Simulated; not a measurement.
## TaTi: equation of state with LDA

The system is TaTi.

```
Ta Ti
1.0
     1.63288   -2.29749    0.00000
     1.63288    2.29749    0.00000
     0.00000    0.00000    4.68413
Ta Ti
1 1
Direct
  0.00000 0.00000 0.00000
  0.50000 0.50000 0.50000
```

The cell comes from a database or a generator and needn't be the stable form of this composition.

```
Program             : unnamed code
Task                : equation of state
Functional          : LDA
Potentials or basis : all-electron LAPW, scalar-relativistic
Basis error allowed : 0.001 eV/atom
k mesh              : 10 × 10 × 6
Occupations         : fermi-dirac, width 0.05 eV
Spin                : no spin polarisation
```

```json
{
 "Equilibrium volume": "16.50 Å³/atom (rough: see the caveat)",
 "Bulk modulus at fixed shape and positions": "163 GPa (rough)"
}
```

Energy against volume, from the lowest point:
| volume (Å³/atom) | energy (meV/atom) |
| --- | --- |
| 16.518 | 0.00 |
| 16.870 | 4.03 |
| 17.221 | 14.98 |
| 17.573 | 32.25 |
| 17.924 | 55.26 |
| 18.276 | 83.52 |
| 18.627 | 116.55 |

All runs of the series together: 4.4 min on 1 thread of Arm Neoverse V2, with other jobs on the host.

Caveat: the minimum lies near or beyond the end of the volumes run; the cell was scaled at fixed shape and fractional positions, which overstates the stiffness of a crystal with free parameters, most of all of layers and chains. Spin-orbit coupling is left out, which matters for the levels of Ta.
